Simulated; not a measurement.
Computed with an electronic-structure code, DFT PBE, scalar-relativistic, plane waves, PAW. Settings: cutoff 420 eV, Γ-centred meshes spaced at most about 0.3 Å⁻¹, and about 0.25 Å⁻¹ or finer for metals (2π included), Gaussian smearing. Collinear spin in cells that started with moments and kept them past the coarse steps, no spin elsewhere.

These are static total energies at zero pressure. Lower structures may exist.

Problem. Order these relaxed structures of FeGe by energy, lowest first, with the energy over the lowest of them.
A.

```
Fe Ge
1.0
     0.00000    2.47284    2.47284
     2.47284    0.00000    2.47284
     2.47284    2.47284    0.00000
Fe Ge
1 1
Direct
  0.00000 0.00000 0.00000
  0.50000 0.50000 0.50000
```

B.

```
Fe Ge
1.0
     4.95908    0.00000    0.00000
    -2.47954    4.29469    0.00000
     0.00000    0.00000    4.05421
Fe Ge
3 3
Cartesian
  2.4795 0.0000 0.0000
  1.2398 2.1473 0.0000
  -1.2398 2.1473 0.0000
  0.0000 0.0000 0.0000
  0.0000 2.8631 2.0271
  2.4795 1.4316 2.0271
```

C.

```
Fe Ge
1.0
     2.99150    0.00000    0.00000
    -1.49575    2.59072    0.00000
     0.00000    0.00000    3.48614
Fe Ge
1 1
Direct
  0.66667 0.33333 0.50000
  0.00000 0.00000 0.00000
```

D.

```
Fe Ge
1.0
     4.66296    0.00000    0.00000
     0.00000    4.66296    0.00000
     0.00000    0.00000    4.66296
Fe Ge
4 4
Direct
  0.13488 0.13488 0.13488
  0.36512 0.86512 0.63488
  0.63488 0.36512 0.86512
  0.86512 0.63488 0.36512
  0.84176 0.84176 0.84176
  0.65824 0.15824 0.34176
  0.34176 0.65824 0.15824
  0.15824 0.34176 0.65824
```

Solution. B (0 meV/atom), D (32 meV/atom), C (130 meV/atom), A (500 meV/atom). Forms: B CoSn type, P6/mmm, moments up to 1.5 μB; D FeSi (B20) type, P2_13, moments up to 1.2 μB; C tungsten carbide type, P-6m2, moments up to 1.7 μB; A rock salt type, Fm-3m, moments up to 2.2 μB. Counting Ge atoms around Fe (those within 1.25 times the shortest such distance or 1.15 times the sum of covalent radii): B has Fe 6; D has Fe 7; C has Fe 6; A has Fe 6.

The magnetic state reached may not be the lowest. The P6/mmm cell at 14.4 Å³/atom was relaxed from a Materials Project cell. The P2_13 cell at 12.7 Å³/atom was relaxed from a cell as deposited in COD. Cells relaxed within their symmetry can be saddle points. Some candidate types were left out of the draw beforehand, so a known form may be missing.

Timing: 4 of the runs behind this (PBE cell relaxation; inputs of 2 to 8 atoms) took 2.1 to 18 min of wall time each, on one thread of Intel Xeon at 2.5 GHz (Skylake/Cascade Lake). Launch command: `dft run input.yaml --threads 1 --pin off --max-ram 2560MiB --backend cpu --events-out ev --progress --plain --runs-dir out`. The hosts were shared, and the program was a development build.
